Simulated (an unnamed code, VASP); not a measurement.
## AlFe: VASP beside the unnamed code

```
CELL_PARAMETERS angstrom
2.87426 0.00000 0.00000
0.00000 2.87426 0.00000
0.00000 0.00000 2.87426
ATOMIC_POSITIONS crystal
Al 0.00000 0.00000 0.00000
Fe 0.50000 0.50000 0.50000
```

The cell comes from a database or a generator and needn't be the stable form of this composition.

Alike in both runs: functional PBE; k mesh 6 × 6 × 6; occupations gaussian, width 0.1 eV; collinear spin.

The unnamed code relaxed the structure, and its values are those at the end. VASP's run is a single point on that final structure, the one shown.

|  | VASP | unnamed code |
| --- | --- | --- |
| version | VASP 6.6.1 | unnamed code |
| potentials or method | VASP PAW PBE potentials, release 64 (Al, Fe) | scalar-relativistic, plane waves, PAW |
| plane-wave cutoff (eV) | 520 | 420 |
| valence electrons in the cell | 11 | 19 |

The unnamed code gave:

| Quantity | Value |
| --- | --- |
| gap on the k mesh at the Fermi level (eV) | none |
| pressure (GPa) | 0.1 |
| net moment per atom (μB) | 0.37 |
| size of the moment on the site where the two differ most (μB) | 0.75 |

**Question.** What did VASP give for the same quantities?

**Answer.** gap on the k mesh at the Fermi level (eV): none; pressure (GPa): 0.1; net moment per atom (μB): 0.36; size of the moment on the site where the two differ most (μB): 0.76.

Site moments also hang on the region over which each program counts them. A gap of «none» marks a metal or a gap that the smearing closes. The functional is the same, so the differences come from potentials, cutoffs and numerics. The two sets of potentials don't hold the same shells in valence.

Caveats: the k mesh is coarse (spacing up to 0.36 Å⁻¹), so the values aren't converged.

Run times:

|  | VASP | unnamed code |
| --- | --- | --- |
| wall time | not given | 4.2 s |
| run on | 1 core | 1 thread |
| processor | Intel Xeon 6975P-C (Granite Rapids) | Arm Neoverse V2 |
| launch command | `mpirun -np 1 vasp_std > vasp.out` | `dft run input.yaml --threads 1 --pin off --max-ram 2560MiB --backend cpu --events-out ev --progress --plain --runs-dir out` |

Each run was timed once on a host shared with other jobs, which can slow it. The unnamed code's time covers its whole relaxation, of 4 steps. The unnamed code was a development build. These times show the scale of the cost.
